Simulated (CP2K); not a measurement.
Ag: equation of state with LDA

Ag:

```
Ag
1.0
     2.88888    0.00000    0.00000
     1.44444    2.50185    0.00000
     1.44444    0.83395    2.35876
Ag
1
Direct
  0.00000 0.00000 0.00000
```

```json
{
  "Program": "CP2K 2026.2",
  "Task": "equation of state",
  "Functional": "LDA",
  "Potentials or basis": "GTH_POTENTIALS Ag GTH-PADE-q11; TZVP-MOLOPT-PBE-GTH basis",
  "Density cutoff": "6123 eV",
  "k mesh": "11 × 11 × 11",
  "Occupations": "fermi-dirac, width 0.05 eV",
  "Spin": "no spin polarisation",
  "SCF solver": "diagonalisation with k points",
  "Quickstep method": "GPW",
  "EPS_DEFAULT": "1.0E-9",
  "EPS_SCF": "1.0E-6",
  "MAX_SCF": "100",
  "SCF_GUESS": "ATOMIC",
  "k points reduced by the point group": "yes",
  "Mesh centred on Gamma": "yes",
  "CHOLESKY": "OFF",
  "EPS_EIGVAL": "1.0E-7",
  "MIXING METHOD": "BROYDEN_MIXING",
  "MIXING ALPHA": "0.4",
  "NBUFFER": "8",
  "NGRIDS": "4",
  "Basis sets": "Ag TZVP-MOLOPT-PBE-GTH-q11",
  "Potentials": "Ag GTH-PADE-q11 of GTH_POTENTIALS",
  "ADDED_MOS": "[11]",
  "REL_CUTOFF (Ry)": "60 Ry",
  "MIXING BETA (1/bohr)": "1.5 1/bohr",
  "CUTOFF of the grids": "450 Ry"
}
```

```json
{
 "Equilibrium volume": "16.02 Å³/atom (rough: see the caveat)",
 "Bulk modulus": "148 GPa (rough)"
}
```

Energy against volume, from the lowest point:
```
volume (Å³/atom)  energy (meV/atom)
          16.025               0.00
          16.366               3.29
          16.707              12.32
          17.048              26.29
          17.389              44.52
          17.730              66.39
          18.071              91.32
```

All runs of the series together: 19 min on 1 thread of AMD EPYC 7R43 64-Core Processor (Zen 3) (shared host).

Caveat: the minimum lies near or beyond the end of the volumes run; the basis of atomic orbitals isn't converged, which shifts pressures, moduli and gaps.
